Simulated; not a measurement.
**Relaxation of HfGe2**

These are results of DFT PBE, scalar-relativistic, plane waves, PAW, not measurements. (420 eV cutoff, 8×8×6 k-mesh, Gaussian smearing of 0.10 eV, no spin polarisation)

What was changed: 0 of 8 Ge sites taken by C, cell and atoms relaxed.

Spin–orbit coupling is left out, which can shift energies with elements as heavy as these.

Command:

```bash
dft run input.yaml --threads 2 --pin off --max-ram 5120MiB --backend cpu --events-out ev --progress --plain --runs-dir out
```

Input:

```yaml
crystal:
  lattice:
    - [-3.835777311, 0.0, 3.7916187126]
    - [-3.835777311, 0.0, -3.7916187126]
    - [-1.9178886555, -7.4892129523, 0.0]
  atoms:
    - { symbol: Hf, position: [0.4274110376, 0.6774110376, 0.7903558496] }
    - { symbol: Hf, position: [0.9274110376, 0.1774110376, 0.7903558496] }
    - { symbol: Hf, position: [0.5725889624, 0.3225889624, 0.2096441504] }
    - { symbol: Hf, position: [0.0725889624, 0.8225889624, 0.2096441504] }
    - { symbol: Ge, position: [0.7498849596, 0.9998849596, 0.5004601614] }
    - { symbol: Ge, position: [0.2498849596, 0.4998849596, 0.5004601614] }
    - { symbol: Ge, position: [0.2501150404, 0.0001150404, 0.4995398386] }
    - { symbol: Ge, position: [0.7501150404, 0.5001150404, 0.4995398386] }
    - { symbol: Ge, position: [0.5944398963, 0.8444398963, 0.1222404148] }
    - { symbol: Ge, position: [0.0944398963, 0.3444398963, 0.1222404148] }
    - { symbol: Ge, position: [0.4055601037, 0.1555601037, 0.8777595852] }
    - { symbol: Ge, position: [0.9055601037, 0.6555601037, 0.8777595852] }
basis:
  ecutwfc: 420
kpoints:
  mp_grid: { grid: [8, 8, 6] }
hamiltonian:
  xc: pbe
scf:
  occupations: { method: gaussian, width: 0.1 }
output:
  forces: true
  stress: true
  eigenvalues: true
relax:
  adjacent_minimum: "off"
  f_tol: 0.015
  max_steps: 60
  cell: { stress_tol: 0.15 }
```

F is the free energy. Steps run on the plane waves of an earlier cell, but the last one, and at times one on the way, on a freshly chosen basis, so a repeated geometry can differ a little in energy.

Steps:

```
step F − F(1) (eV) largest force component (eV/Å) V (Å³/atom) P (GPa)
   1         0.0000                           0.019       18.154     0.01
   2         0.0005                           0.051       18.134     0.08
   3        -0.0002                           0.002       18.149     0.02
   4        -0.0002                           0.002       18.149     0.02
```

Relaxed structure:

```cif
data_structure
_symmetry_space_group_name_H-M 'P 1'
_symmetry_Int_Tables_number 1
_cell_length_a 5.3955
_cell_length_b 5.3955
_cell_length_c 7.7237
_cell_angle_alpha 79.828
_cell_angle_beta 79.828
_cell_angle_gamma 89.357
_cell_volume 217.79
loop_
_atom_site_label
_atom_site_type_symbol
_atom_site_fract_x
_atom_site_fract_y
_atom_site_fract_z
_atom_site_occupancy
Hf1 Hf 0.42736 0.67736 0.79073 1
Hf2 Hf 0.92736 0.17736 0.79073 1
Hf3 Hf 0.57264 0.32264 0.20927 1
Hf4 Hf 0.07264 0.82264 0.20927 1
Ge1 Ge 0.74991 0.99991 0.50040 1
Ge2 Ge 0.24991 0.49991 0.50040 1
Ge3 Ge 0.25009 0.00009 0.49960 1
Ge4 Ge 0.75009 0.50009 0.49960 1
Ge5 Ge 0.59434 0.84434 0.12230 1
Ge6 Ge 0.09434 0.34434 0.12230 1
Ge7 Ge 0.40566 0.15566 0.87770 1
Ge8 Ge 0.90566 0.65566 0.87770 1
```

It takes space group Cmcm (No. 63, orthorhombic). Conventional cell: a = 3.837 Å, b = 14.963 Å, c = 3.794 Å, α = 90.00°, β = 90.00°, γ = 90.00°. Hf (site symmetry m2m) is surrounded by 10 Ge at 2.77 to 3.14 Å. Around Ge (site symmetry m2m) lie 4 Ge at 2.70 Å and 4 Hf at 2.89 to 2.90 Å. Ge (site symmetry m2m) is surrounded by 2 Ge at 2.64 Å and 4 Hf at 2.77 to 2.78 Å.

The run converged. It took 7.5 min on 2 threads of Arm Neoverse V1 (shared host), peak memory 2.2 GiB.